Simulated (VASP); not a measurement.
# VO2 (P2_1/c) in VASP: notebook, part 2 of 2

VASP 6.6.1. Earlier steps stand in the parts before.

**3. Single point, PBE, collinear spin, ferromagnetic start**

INCAR

```
SYSTEM = VO2
  PREC = Accurate
  ENCUT = 520
  EDIFF = 1E-6
  ISMEAR = 0
  SIGMA = 0.011
  LREAL = .False.
  LASPH = .True.
  NELM = 120
  ALGO = Normal
  ISIF = 2
  LWAVE = .False.
  LCHARG = .True.
  ISPIN = 2
  MAGMOM = 2 2 2 2 0 0 0 0 0 0 0 0
  LORBIT = 11
  LMAXMIX = 4
  GGA = PE
  LELF = .True.
  LVHAR = .True.
  NBANDS = 66
```

KPOINTS

```
regular mesh
0
Gamma
  5 6 5
  0 0 0
```

POSCAR

```
VO2
1.0
    5.4364849039      0.0000000000      0.0000000000
    0.0000000000      4.5049560000      0.0000000000
   -2.0368015928      0.0000000000      5.0376292691
V O
4 8
Direct
    0.2491670000      0.0042160000      0.2451840000
    0.7508330000      0.5042160000      0.2548160000
    0.7508330000      0.9957840000      0.7548160000
    0.2491670000      0.4957840000      0.7451840000
    0.4008060000      0.2986290000      0.1009500000
    0.5991940000      0.7986290000      0.3990500000
    0.5991940000      0.7013710000      0.8990500000
    0.4008060000      0.2013710000      0.6009500000
    0.1001550000      0.7983150000      0.9009400000
    0.8998450000      0.2983150000      0.5990600000
    0.8998450000      0.2016850000      0.0990600000
    0.1001550000      0.7016850000      0.4009400000
```

Potentials or basis: VASP PAW PBE potentials, release 64 (V_sv, O).

The run is started by

```console
$ cat potpaw_PBE.64/V_sv/POTCAR potpaw_PBE.64/O/POTCAR > POTCAR
$ mpirun -np 1 vasp_std > vasp.out
```

OUTCAR:

```text
SYSTEM = VO2
   PREC = Accurate
   ENCUT = 520
   EDIFF = 1E-6
   ISMEAR = 0
   LREAL = .False.
   LASPH = .True.
   NELM = 120
   ISIF = 2
   ISPIN = 2
   LORBIT = 11
   GGA = PE

 ion  position               nearest neighbor table
   1  0.249  0.004  0.245-   5 1.88  12 1.93   9 1.97  11 1.97   6 2.00   8 2.00
   2  0.751  0.504  0.255-   6 1.88  11 1.93  10 1.97  12 1.97   5 2.00   7 2.00
   3  0.751  0.996  0.755-   7 1.88  10 1.93  11 1.97   9 1.97   8 2.00   6 2.00
   4  0.249  0.496  0.745-   8 1.88   9 1.93  12 1.97  10 1.97   7 2.00   5 2.00
   5  0.401  0.299  0.101-   1 1.88   2 2.00   4 2.00
   6  0.599  0.799  0.399-   2 1.88   1 2.00   3 2.00
   7  0.599  0.701  0.899-   3 1.88   4 2.00   2 2.00
   8  0.401  0.201  0.601-   4 1.88   3 2.00   1 2.00
   9  0.100  0.798  0.901-   4 1.93   1 1.97   3 1.97
  10  0.900  0.298  0.599-   3 1.93   2 1.97   4 1.97
  11  0.900  0.202  0.099-   2 1.93   3 1.97   1 1.97
  12  0.100  0.702  0.401-   1 1.93   4 1.97   2 1.97

  LATTYP: Found a simple monoclinic cell.
 ALAT       =     5.4338080000
 B/A-ratio  =     0.8290605778
 C/A-ratio  =     1.0004926387
 COS(beta)  =    -0.3748387121

  Lattice vectors:

 A1 = (  -2.0368015928,   0.0000000000,   5.0376292691)
 A2 = (   0.0000000000,  -4.5049560000,   0.0000000000)
 A3 = (   5.4364849039,   0.0000000000,   0.0000000000)

Analysis of symmetry for initial positions (statically):
=====================================================================
 Subroutine PRICEL returns:
 Original cell was already a primitive cell.

 Routine SETGRP: Setting up the symmetry group for a
 simple monoclinic supercell.

 Subroutine GETGRP returns: Found  4 space group operations
 (whereof  2 operations were pure point group operations)
 out of a pool of  4 trial point group operations.

The static configuration has the point symmetry S_2 .
 The point group associated with its full space group is C_2h.

Analysis of symmetry for dynamics (positions and initial velocities):
=====================================================================
 Subroutine PRICEL returns:
 Original cell was already a primitive cell.

 Routine SETGRP: Setting up the symmetry group for a
 simple monoclinic supercell.

 Subroutine GETGRP returns: Found  4 space group operations
 (whereof  2 operations were pure point group operations)
 out of a pool of  4 trial point group operations.

The dynamic configuration has the point symmetry S_2 .
 The point group associated with its full space group is C_2h.

Analysis of structural, dynamic, and magnetic symmetry:
=====================================================================
 Subroutine PRICEL returns:
 Original cell was already a primitive cell.

 Routine SETGRP: Setting up the symmetry group for a
 simple monoclinic supercell.

 Subroutine GETGRP returns: Found  4 space group operations
 (whereof  2 operations were pure point group operations)
 out of a pool of  4 trial point group operations.

The overall configuration has the point symmetry S_2 .
 The point group associated with its full space group is C_2h.

 Subroutine INISYM returns: Found  4 space group operations
 (whereof  2 operations are pure point group operations),
[... 140 lines left out ...]
   LORBIT       =     11    0 simple, 1 ext, 2 COOP (PROOUT), +10 PAW based schemes
   GGA     = PE    functional components
   LHFCALC =     F    Hartree Fock is set to
   AEXX    =    0.0000 exact exchange contribution
   IVDW    =     0    specifies the selected vdW correction
   LEPSILON=     F    determine dielectric tensor
   LRPA    =     F    only Hartree local field effects (RPA)
 spin polarized calculation
 Gauss-broadening in eV      SIGMA  =   0.01
  energy-cutoff  :      520.00
  volume of cell :      123.38
 maximum number of plane-waves:      3340
   NGX = 21   NGY = 17   NGZ = 21

 number of electron     100.0000000 magnetization       8.0000000

 number of electron      99.9999985 magnetization       3.9999930

 Free energy of the ion-electron system (eV)
  ---------------------------------------------------
  ext. energy  EPLUGINS =         0.00000000
  ---------------------------------------------------
  free energy    TOTEN  =      -103.36762122 eV

  energy without entropy =     -103.36678709  energy(sigma->0) =     -103.36720416

 E-fermi :   5.6753     XC(G=0): -11.5530

 val. band max:        5.6746292623   @ k =  -0.4000   0.1667   0.2000
 cond. band min:       5.6781846468   @ k =   0.2000   0.1667   0.2000
 fundamental gap:      0.0035553844
 Fermi energy:         5.6753239924

 spin component 1

 k-point     1 :       0.0000    0.0000    0.0000
  band No.  band energies     occupation
      1     -60.3390      1.00000
      2     -60.3305      1.00000
      3     -60.3203      1.00000
      4     -60.3202      1.00000
      5     -34.2897      1.00000
      6     -34.2880      1.00000
[... 1549 lines left out ...]
     61       8.4395      0.00000
     62       8.4640      0.00000

 [... further k-points ...]

 spin component 2

 k-point     1 :       0.0000    0.0000    0.0000
  band No.  band energies     occupation
      1     -59.1963      1.00000
      2     -59.1871      1.00000
      3     -59.1765      1.00000
      4     -59.1765      1.00000
      5     -33.1729      1.00000
      6     -33.1617      1.00000
[... 1549 lines left out ...]
     61       8.9785      0.00000
     62       9.0260      0.00000

 [... further k-points ...]

 [bands above 62 left out]

------------------------ aborting loop because EDIFF is reached ----------------------------------------

  FORCE on cell =-STRESS in cart. coord.  units (eV):
  Direction    XX          YY          ZZ          XY          YZ          ZX
  --------------------------------------------------------------------------------------
  -------------------------------------------------------------------------------------
  Total       -5.5054516     -1.1079451    -10.8861085      0.0000000      0.0000000     -6.7641581
  in kB      -71.4938337    -14.3877826   -141.3670826      0.0000000      0.0000000    -87.8394061
  external PRESSURE =     -75.7495663 kB  Pullay stress =       0.0000000 kB

 VOLUME and BASIS-vectors are now :
 -----------------------------------------------------------------------------
  energy-cutoff  :      520.00
  volume of cell :      123.38
      direct lattice vectors                 reciprocal lattice vectors
     5.436484904  0.000000000  0.000000000     0.183942385  0.000000000  0.074371122
     0.000000000  4.504956000  0.000000000     0.000000000  0.221977751  0.000000000
    -2.036801593  0.000000000  5.037629269     0.000000000  0.000000000  0.198506072

 POSITION                                       TOTAL-FORCE (eV/Angst)
 -----------------------------------------------------------------------------------
      0.85520      0.01899      1.23515        -0.170146     -0.066741     -0.150367
      3.56288      2.27147      1.28367         0.170146     -0.066741      0.150367
      2.54448      4.48596      3.80248         0.170146      0.066741      0.150367
     -0.16320      2.23349      3.75396        -0.170146      0.066741     -0.150367
      1.97336      1.34531      0.50855         0.173242      0.213384     -0.101142
      2.44472      3.59779      2.01027        -0.173242      0.213384      0.101142
      1.42632      3.15965      4.52908        -0.173242     -0.213384      0.101142
      0.95496      0.90717      3.02736         0.173242     -0.213384     -0.101142
     -1.29054      3.59637      4.53860        -0.075110      0.115778      0.073372
      3.67183      1.34390      3.01784         0.075110      0.115778     -0.073372
      4.69023      0.90858      0.49903         0.075110     -0.115778     -0.073372
     -0.27214      3.16106      2.01979        -0.075110     -0.115778      0.073372
 -----------------------------------------------------------------------------------
    total drift:                               -0.000000      0.000000      0.000000

  FREE ENERGIE OF THE ION-ELECTRON SYSTEM (eV)
  ---------------------------------------------------
  free  energy   TOTEN  =      -103.3676212211 eV

  energy  without entropy=     -103.3667870947  energy(sigma->0) =     -103.36720416

 total charge

# of ion       s       p       d       tot
------------------------------------------
    1        2.268   6.300   2.837  11.405
    2        2.268   6.300   2.837  11.405
    3        2.268   6.300   2.837  11.405
    4        2.268   6.300   2.837  11.405
    5        1.571   3.456   0.000   5.027
    6        1.571   3.456   0.000   5.027
    7        1.571   3.456   0.000   5.027
    8        1.571   3.456   0.000   5.027
    9        1.571   3.452   0.000   5.023
   10        1.571   3.452   0.000   5.023
   11        1.571   3.452   0.000   5.023
   12        1.571   3.452   0.000   5.023
--------------------------------------------------
tot         21.639  52.831  11.350  85.820

 magnetization (x)

# of ion       s       p       d       tot
------------------------------------------
    1        0.015   0.012   1.054   1.081
    2        0.015   0.012   1.054   1.081
    3        0.015   0.012   1.054   1.081
    4        0.015   0.012   1.054   1.081
    5       -0.002  -0.065   0.000  -0.067
    6       -0.002  -0.065   0.000  -0.067
    7       -0.002  -0.065   0.000  -0.067
    8       -0.002  -0.065   0.000  -0.067
    9       -0.002  -0.066   0.000  -0.068
   10       -0.002  -0.066   0.000  -0.068
   11       -0.002  -0.066   0.000  -0.068
   12       -0.002  -0.066   0.000  -0.068
--------------------------------------------------
tot          0.045  -0.476   4.214   3.784
```

Run time: 15 min. Hardware: 1 thread of Intel Xeon Platinum 8375C at 2.90GHz (Ice Lake), shared host; peak memory 0.65 GiB.

What came out:

```yaml
Free_energy: -103.3676 eV
Pressure: -7.6 GPa
Largest_force: 0.293 eV/Å
Band_gap_on_the_k_mesh: none (metal or under the smearing width)
Net_moment: 4.00 μB per cell
Site_moments: V +1.08; O -0.07 μB
Valence_electrons_inside_the_program's_atomic_spheres: V 11.40; O 5.03, 5.02
```

Forces in eV/Å, atoms in the order of the input:
```
V   -0.170 -0.067 -0.150
V    0.170 -0.067  0.150
V    0.170  0.067  0.150
V   -0.170  0.067 -0.150
O    0.173  0.213 -0.101
O   -0.173  0.213  0.101
O   -0.173 -0.213  0.101
O    0.173 -0.213 -0.101
O   -0.075  0.116  0.073
O    0.075  0.116 -0.073
O    0.075 -0.116 -0.073
O   -0.075 -0.116  0.073
```

Stress tensor (GPa, compression positive):
```
 -7.15   0.00  -8.78
  0.00  -1.44   0.00
 -8.78   0.00 -14.14
```

Levels at points of the mesh, in eV from the Fermi level:
Spin up:
```tsv
k point	band 49	band 50	band 51	band 52	band 53	band 54	band 55	band 56
(0.00, 0.00, 0.00)	-0.80	-0.56	-0.56	-0.51	-0.33	-0.33	-0.32	0.07
(0.00, 0.50, 0.00)	-0.16	-0.16	0.08	0.08	0.37	0.37	0.39	0.39
```
Spin down:
```tsv
k point	band 44	band 45	band 46	band 47	band 48	band 49	band 50	band 51	band 52	band 53
(0.00, 0.00, 0.00)	-2.29	-2.08	-1.70	-1.69	-1.22	0.55	0.55	0.61	0.72	0.80
(0.00, 0.50, 0.00)	-2.64	-1.95	-1.95	-1.85	-1.85	1.16	1.16	1.24	1.24	1.48
```

Caveat: semilocal functionals often make such compounds metallic where correlation or magnetic order opens a gap, which also shifts bond lengths. With open d or f shells a metallic result of PBE can be an artefact of self-interaction; +U or a hybrid may open a gap.
